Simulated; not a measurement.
TiPd: equation of state with PBEsol

Crystal: TiPd.

```
Pd Ti
1.0
     2.81471    0.00000    0.00000
     0.00000    2.81471    0.00000
     0.00000    0.00000    3.86576
Pd Ti
1 1
Direct
  0.50000 0.50000 0.50000
  0.00000 0.00000 0.00000
```

The cell comes from a database or a generator and needn't be the stable form of this composition.

```json
{"Program": "unnamed code", "Task": "equation of state", "Functional": "PBEsol", "Potentials or basis": "built-in PAW", "Cutoff": "420 eV", "Density cutoff": "1680 eV", "k mesh": "9 × 9 × 7", "Occupations": "fermi-dirac, width 0.05 eV", "Spin": "no spin polarisation"}
```

- Equilibrium volume: 14.95 Å³/atom
- Bulk modulus at fixed shape and positions: 176 GPa
- Pressure derivative of the bulk modulus: 4.6

Energy against volume, from the lowest point:
```tsv
volume (Å³/atom)	energy (meV/atom)
14.395	12.06
14.701	2.25
15.007	0.00
15.313	4.50
15.620	15.02
15.926	30.92
16.232	51.59
```

All runs of the series together: 63 s on 2 threads of Intel(R) Xeon(R) Processor @ 2.50GHz (Skylake/Cascade Lake) (shared host).

Caveat: the cell was scaled at fixed shape and fractional positions, which overstates the stiffness of a crystal with free parameters, most of all of layers and chains.
